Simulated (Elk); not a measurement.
An Elk run on Sc with settings drawn from a wide range, so not all are converged; totals and levels move with the basis, and no second program has checked them. These are results of Elk 11.2.3 with local patches, DFT, LDA (von Barth-Hedin), all-electron APW+lo, Dirac cores, scalar-relativistic bands, not measurements. Elk's input is in atomic units.

Command: `OMP_NUM_THREADS=1 elk` The run took 16 s on 1 thread of Arm Neoverse N1, with other jobs on the host, peak memory 0.06 GiB.

```
tasks
  0
  110
  115
  21

xctype
  5

rgkmax
  7

gmaxvr
  12

lmaxapw
  10

lmaxo
  8

lmaxi
  4

nrmtscf
  1.5

nempty
  4

epspot
  1e-07

epsengy
  1e-05

maxscl
  100

swidth
  0.0005

stype
  3

lradstp
  4

mixtype
  1

hmaxvr
  6

tforce
  .false.

sppath
  './'

avec
  6.29451623634 0.00000000000 0.00000000000
  -3.14725811818 5.45121096517 0.00000000000
  0.00000000000 0.00000000000 10.03108868816

atoms
  1
  'Sc.in'
  2
  0.333333333300 0.666666666700 0.250000000000   0.000 0.000 0.000
  0.666666666700 0.333333333300 0.750000000000   0.000 0.000 0.000

ngridk
  6 6 3

plot1d
  9 30
  0.0000000000 0.0000000000 0.0000000000
  0.5000000000 -0.0000000000 0.0000000000
  0.3333333333 0.3333333333 0.0000000000
  0.0000000000 0.0000000000 0.0000000000
  0.0000000000 0.0000000000 0.5000000000
  0.5000000000 -0.0000000000 0.5000000000
  0.3333333333 0.3333333333 0.5000000000
  0.0000000000 0.0000000000 0.5000000000
  0.5000000000 -0.0000000000 0.5000000000
```

Muffin-tin radii in the species files: Sc 2.40 bohr.

The cell comes from COD entry 9010985, which wasn't checked; take it as a given geometry. The listed cell was then made from it by scaling, straining or moving an atom.

Problem. What does the run give?

Solution. It converged; total energy -1525.7471 Ha, charge error 0.0000 e; sphere charges Sc1 19.09, Sc2 19.09 e; gap none; Sc1 core levels 1s 4378.7, 2s 467.1, 2p1/2 385.3, 2p3/2 380.6 eV below the Fermi level; 23 SCF iterations.
